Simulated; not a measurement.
## YbAl3 under changes of volume

One of the cells (19.767 Å³/atom); the others are scaled copies at fixed shape and fractional positions:

```
Yb Al
1.0
     4.29210    0.00000    0.00000
     0.00000    4.29210    0.00000
     0.00000    0.00000    4.29210
Yb Al
1 3
Direct
  0.00000 0.00000 0.00000
  0.50000 0.00000 0.50000
  0.50000 0.50000 0.00000
  0.00000 0.50000 0.50000
```

The cell comes from a database or a generator and needn't be the stable form of this composition.

* Program: an electronic-structure code
* Functional: LDA
* Potentials or basis: built-in PAW
* Cutoff: 420 eV (not typed: the program's choice for these potentials)
* k mesh: 6 × 6 × 6
* Occupations: fermi-dirac, width 0.05 eV
* Spin: collinear spin, ferromagnetic start
* Starting moments: [1.0, 0.0, 0.0, 0.0] μB

| volume (Å³/atom) | energy over the lowest point (meV/atom) | pressure (GPa) |
| --- | --- | --- |
| 18.581 | 0.00 | -3.5 |
| 18.977 | 10.28 | -4.8 |
| 19.372 | 23.57 | -5.9 |
| 19.767 | ? | ? |
| 20.163 | 57.87 | -7.9 |
| 20.558 | 78.27 | -8.6 |
| 20.953 | 100.48 | -9.3 |

Q: What does the run at 19.767 Å³/atom give?

A: Energy over the lowest point 39.54 meV/atom; pressure -7.0 GPa.

Worked out: A Birch-Murnaghan fit of order 3 (a polynomial in V^(-2/3)) to the other rows has no minimum within the range. It gives 39.52 meV/atom at 19.767 Å³/atom, against the run's 39.54, and -dE/dV = -7.0 GPa, against -7.0.

Energies are extrapolated to zero smearing.

Caveats: without U or exact exchange the f levels are misplaced, which can shift volumes; the PAW data sets come from PBE, with cores solved anew for the run's functional, which leaves a small shift of forces and pressure; the starting moments weren't kept.

Run times: 7 timed runs behind this (LDA single point; inputs of 4 atoms) needed 4.2 to 7.6 s of wall time each (median 6.2 s), on one thread of Intel Xeon at 2.3 GHz. Launch command: `dft run input.yaml --threads 1 --pin off --max-ram 3584MiB --backend cpu --events-out ev --progress --plain --runs-dir out`. The hosts were shared with other jobs. The program was a development build.
